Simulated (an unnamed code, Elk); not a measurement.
Files that Elk wrote for CdTe, in atomic units. All numbers below come from DFT, PBE, all-electron APW+lo, Dirac cores, scalar-relativistic bands (Elk 11.2.3 with local patches).

```xyz
2
Lattice="0.0000 3.2050 3.2050 3.2050 0.0000 3.2050 3.2050 3.2050 0.0000" Properties=species:S:1:pos:R:3 pbc="T T T"
Cd    0.0000    0.0000    0.0000
Te    4.8075    4.8075    4.8075
```

The cell is COD entry 1010539, as deposited and not checked against the literature; nothing was relaxed. It differs from other determinations.

Settings: a Γ-centred 8×8×8 k mesh, Fermi–Dirac smearing of 0.0816 eV, R·Kmax = 8 on the mean sphere radius, lmax = 10, no spin polarisation; the unnamed code's LAPW agrees with Elk's plain run of this crystal within 0.15 eV in the gap (where the two part, Elk's levels and gaps are left out).

LINENGY.OUT

```
Species : 1 (Cd), atom : 1
 APW functions :
  l = 0, energy derivative = 0 :   0.1500000000    
  l = 1, energy derivative = 0 :   0.1500000000    
  l = 2, energy derivative = 0 :   0.1500000000    
  l = 3, energy derivative = 0 :   0.1500000000    
  l = 4, energy derivative = 0 :   0.1500000000    
  l = 5, energy derivative = 0 :   0.1500000000    
  l = 6, energy derivative = 0 :   0.1500000000    
  l = 7, energy derivative = 0 :   0.1500000000    
  l = 8, energy derivative = 0 :   0.1500000000    
  l = 9, energy derivative = 0 :   0.1500000000    
  l = 10, energy derivative = 0 :   0.1500000000    
 local-orbital functions :
  l.o. = 1, l = 0, energy derivative = 0 :   0.1500000000    
  l.o. = 1, l = 0, energy derivative = 1 :   0.1500000000    
  l.o. = 2, l = 1, energy derivative = 0 :   0.1500000000    
  l.o. = 2, l = 1, energy derivative = 1 :   0.1500000000    
  l.o. = 3, l = 2, energy derivative = 0 :   0.1500000000    
  l.o. = 3, l = 2, energy derivative = 1 :   0.1500000000    
  l.o. = 4, l = 1, energy derivative = 0 :   0.1500000000    
  l.o. = 4, l = 1, energy derivative = 0 :   -2.185342129    
  l.o. = 5, l = 2, energy derivative = 0 :   0.1500000000    
  l.o. = 5, l = 2, energy derivative = 0 :  -0.1368510272    
Species : 2 (Te), atom : 1
 APW functions :
  l = 0, energy derivative = 0 :   0.1500000000    
  l = 1, energy derivative = 0 :   0.1500000000    
  l = 2, energy derivative = 0 :   0.1500000000    
  l = 3, energy derivative = 0 :   0.1500000000    
  l = 4, energy derivative = 0 :   0.1500000000    
  l = 5, energy derivative = 0 :   0.1500000000    
  l = 6, energy derivative = 0 :   0.1500000000    
  l = 7, energy derivative = 0 :   0.1500000000    
  l = 8, energy derivative = 0 :   0.1500000000    
  l = 9, energy derivative = 0 :   0.1500000000    
  l = 10, energy derivative = 0 :   0.1500000000    
 local-orbital functions :
  l.o. = 1, l = 0, energy derivative = 0 :   0.1500000000    
  l.o. = 1, l = 0, energy derivative = 1 :   0.1500000000    
  l.o. = 2, l = 1, energy derivative = 0 :   0.1500000000    
  l.o. = 2, l = 1, energy derivative = 1 :   0.1500000000    
  l.o. = 3, l = 2, energy derivative = 0 :   0.1500000000    
  l.o. = 3, l = 2, energy derivative = 1 :   0.1500000000    
  l.o. = 4, l = 2, energy derivative = 0 :   0.1500000000    
  l.o. = 4, l = 2, energy derivative = 0 :   -1.185342970    
  l.o. = 5, l = 0, energy derivative = 0 :   0.1500000000    
  l.o. = 5, l = 0, energy derivative = 0 :   0.3651694737E-01
```

EVALCORE.OUT

```
Species :    1 (Cd), atom :    1
 n =  1, l =  0, k =  1 :   -973.9529544    
 n =  2, l =  0, k =  1 :   -144.3269662    
 n =  2, l =  1, k =  1 :   -134.3389685    
 n =  2, l =  1, k =  2 :   -127.2657208    
 n =  3, l =  0, k =  1 :   -26.67949450    
 n =  3, l =  1, k =  1 :   -22.67752378    
 n =  3, l =  1, k =  2 :   -21.41423843    
 n =  3, l =  2, k =  2 :   -14.33462871    
 n =  3, l =  2, k =  3 :   -14.07791366    
 n =  4, l =  0, k =  1 :   -3.616684534    
Species :    2 (Te), atom :    1
 n =  1, l =  0, k =  1 :   -1161.194701    
 n =  2, l =  0, k =  1 :   -177.7221019    
 n =  2, l =  1, k =  1 :   -166.4847471    
 n =  2, l =  1, k =  2 :   -156.3972380    
 n =  3, l =  0, k =  1 :   -35.09334470    
 n =  3, l =  1, k =  1 :   -30.47445488    
 n =  3, l =  1, k =  2 :   -28.59425527    
 n =  3, l =  2, k =  2 :   -20.45031315    
 n =  3, l =  2, k =  3 :   -20.05715803    
 n =  4, l =  0, k =  1 :   -5.691842170    
 n =  4, l =  1, k =  1 :   -4.104872693    
 n =  4, l =  1, k =  2 :   -3.748081926
```

The reference level, the valence-band top, lies at 0.13965 Ha. How far below it, in eV, is the 1s level of the first atom?

26506.4 eV.

Wall time of the runs with 2 atoms in the input: unnamed code, 28 s on one thread of Arm Neoverse V2. The hosts were shared with other jobs. The unnamed code was a development build.
